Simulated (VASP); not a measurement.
AlRh:

```
Rh Al
1.0
     2.97732    0.00000    0.00000
     0.00000    2.97732    0.00000
     0.00000    0.00000    2.97732
Rh Al
1 1
Direct
  0.50000 0.50000 0.50000
  0.00000 0.00000 0.00000
```

The cell comes from a database or a generator and needn't be the stable form of this composition.

Program: VASP 6.6.1. Alike in all runs: task band structure; no spin polarisation; cell as given; k mesh 9 × 9 × 9; cutoff (eV) 520; smearing fermi-dirac 0.05 eV. Hardware: 1 thread of AMD EPYC 9R45 96-Core Processor (Zen 5), with other jobs on the host.

Task: Order these runs on this cell by their wall time, lowest first.
A. level SCAN; potentials or basis VASP PAW PBE potentials, release 64 (Rh_pv, Al)
B. level LDA; potentials or basis VASP PAW LDA potentials, release 64 (Rh_pv, Al); other keys PREC = Normal; LASPH = no
C. level AM05; potentials or basis VASP PAW PBE potentials, release 64 (Rh_pv, Al)

Result: B (9 s), C (18 s), A (66 s).
